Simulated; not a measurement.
The system is LaTe.

```xyz
2
Lattice="0.0000 3.2180 3.2180 3.2180 0.0000 3.2180 3.2180 3.2180 0.0000" Properties=species:S:1:pos:R:3 pbc="T T T"
La    0.0000    0.0000    0.0000
Te    3.2180    3.2180    3.2180
```

Base run:

| Property | Result |
| --- | --- |
| Program | unnamed code |
| Functional | PBE |
| Potentials or basis | all-electron LAPW, scalar-relativistic |
| Cutoff | 163 eV (chosen from the basis error) |
| Basis error allowed | 0.001 eV/atom |
| k mesh | 7 × 7 × 7 |
| Occupations | gaussian, width 0.02 eV |
| Spin | no spin polarisation |

Its results: band gap on the k mesh none (metal or under the smearing width); pressure 1.4 GPa.

Task: The run is repeated on the same cell with these changes: functional from PBE to RPBE; occupations from gaussian, width 0.02 eV to gaussian, width 0.1 eV. What comes out?

Result: Band gap on the k mesh none (metal or under the smearing width); pressure 2.9 GPa.

Wall time of the runs with 2 atoms in the input: PBE single point, 3.9 s; RPBE single point, 4.4 s. They ran on 2 threads of Intel Xeon Platinum 8375C (Ice Lake). Each time covers all that its run computed. The hosts were shared, so the times are rough. The program was a development build.
